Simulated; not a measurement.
CuO:

```
CELL_PARAMETERS angstrom
0.18960 -2.17229 -2.04314
-2.01972 0.10630 -1.95984
2.38320 2.28584 -4.38944
ATOMIC_POSITIONS crystal
Cu 0.45623 0.53069 0.48541
Cu 0.97428 0.98587 0.02436
O 0.80166 0.74472 0.73928
O 0.26782 0.23873 0.25095
```

The cell comes from a database or a generator and needn't be the stable form of this composition.

The cell isn't the ideal one: all atoms moved at random, sigma 0.1 Å a component, cell strained at random, sigma 0.1.

Base run:

```yaml
Program: an electronic-structure code
Functional: r2SCAN
Potentials_or_basis: built-in PAW
Cutoff: "500 eV (not typed: the program's choice for these potentials)"
k_mesh: 10 × 10 × 5
Occupations: fermi-dirac, width 0.05 eV
Spin: no spin polarisation
Hubbard_terms: Cu d U = 4 eV
```

Its results: band gap on the k mesh none (metal or under the smearing width); pressure -8.8 GPa; largest force 1.626 eV/Å.

Q: The run is repeated on the same cell with these changes: hubbard terms from Cu d U = 4 eV to Cu d U = 1 eV. What comes out?

A: Band gap on the k mesh none (metal or under the smearing width); pressure -10.4 GPa; largest force 1.647 eV/Å.

Caveats: the run has no spin polarisation; U without spin polarisation on a metal has little footing; the PAW data sets come from PBE, with cores solved anew for the run's functional, which leaves a small shift of forces and pressure; forces of over 1 eV/Å show positions far from the minimum, so gaps and moduli don't describe the material at rest.

Cost: of two timed runs behind this (r2SCAN+U band structure; inputs of 4 atoms), the shorter took 69 s of wall time and the longer 78 s, on 2 threads of Arm Neoverse V1. Launch command: `dft run input.yaml --threads 2 --pin off --max-ram 5632MiB --backend cpu --events-out ev --progress --plain --runs-dir out`. The hosts were shared, and the program was a development build.
